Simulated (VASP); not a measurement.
Wanted: the native input for a VASP 6.6.1 run.

| Quantity | Value |
| --- | --- |
| Task | single point |
| Functional | PBE |
| Potentials or basis | VASP PAW PBE potentials, release 64 (Se, Ti_sv) |
| Cutoff | 520 eV |
| k mesh | 9 × 9 × 5 |
| Occupations | fermi-dirac, width 0.05 eV |
| Spin | no spin polarisation |
| Further INCAR settings | ALGO = Normal; EDIFF = 1e-07; NBANDS = 26 |

The structure of TiSe lies in POSCAR:

```
TiSe
1.0
    3.5590000000      0.0000000000      0.0000000000
   -1.7795000000      3.0821844121      0.0000000000
    0.0000000000      0.0000000000      6.2200000000
Se Ti
2 2
Direct
    0.6666666667      0.3333333333      0.7500000000
    0.3333333333      0.6666666667      0.2500000000
    0.0000000000      0.0000000000      0.5000000000
    0.0000000000      0.0000000000      0.0000000000
```

These files were run (other wordings do the same):

INCAR

```
ALGO     = Normal         # electronic algorithm
EDIFF    = 1E-7           # SCF threshold, eV
ENCUT    = 520            # plane-wave cutoff, eV
GGA      = PE             # functional
ISIF     = 2              # what is computed and relaxed
ISMEAR   = -1             # smearing method
LASPH    = True           # aspherical terms in the spheres
LCHARG   = True           # write CHGCAR
LELF     = True           # ELF
LREAL    = False          # projectors in reciprocal space
LVHAR    = True         
LWAVE    = False          # write WAVECAR
NBANDS   = 26             # bands
NELM     = 60             # most SCF steps
PREC     = Accurate       # precision mode
SIGMA    = 0.05           # smearing width, eV
```

KPOINTS

```
k-points
0
Gamma
  9 9 5
```

Potentials or basis: VASP PAW PBE potentials, release 64 (Se, Ti_sv).

Command:

```console
$ cat potpaw_PBE.64/Se/POTCAR potpaw_PBE.64/Ti_sv/POTCAR > POTCAR
$ mpirun -np 1 vasp_std > vasp.out
```

Results of the run:

- Pressure: 4.8 GPa
- Band gap on the k mesh: none (metal or under the smearing width)

Run time: 57 s on 1 thread of Intel(R) Xeon(R) Platinum 8488C (Sapphire Rapids), on a shared host, peak memory 0.2 GiB.
